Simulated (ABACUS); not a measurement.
Crystal: AlRh.

```
Rh Al
1.0
     2.97732    0.00000    0.00000
     0.00000    2.97732    0.00000
     0.00000    0.00000    2.97732
Rh Al
1 1
Direct
  0.50000 0.50000 0.50000
  0.00000 0.00000 0.00000
```

The cell comes from a database or a generator and needn't be the stable form of this composition.

Base run:

```yaml
Program: ABACUS 3.10.1
Functional: PBE
Potentials_or_basis: PseudoDojo NC SR 0.4.1 PBE standard
Cutoff: 1211 eV
Density_cutoff: 4844 eV
Basis: plane waves
k_mesh: 6 × 6 × 6
Occupations: fermi-dirac, width 0.05 eV
Spin: no spin polarisation
```

Its results: band gap on the k mesh none (metal or under the smearing width); pressure 5.0 GPa.

Question: The run is repeated on the same cell with these changes: cutoff from 1211 eV to 1361 eV; density cutoff from 4844 eV to 5442 eV; basis from plane waves to TZDP LCAO (the cutoffs set its grid). What comes out?

Answer: Band gap on the k mesh none (metal or under the smearing width); pressure 5.5 GPa.

Caveats: the atomic orbitals were generated for these runs and aren't a published set (some runs); the basis of atomic orbitals isn't converged, which shifts pressures, moduli and gaps (some runs).

Cost: of two timed runs behind this (PBE single point; inputs of 2 atoms), the shorter took 2.7 s of wall time and the longer 7.4 s, on 4 MPI ranks of Intel Xeon 6975P-C (Granite Rapids). Launch command: `OMP_NUM_THREADS=1 mpirun -np 4 abacus > log`. The hosts were shared with other jobs, which can slow a run.
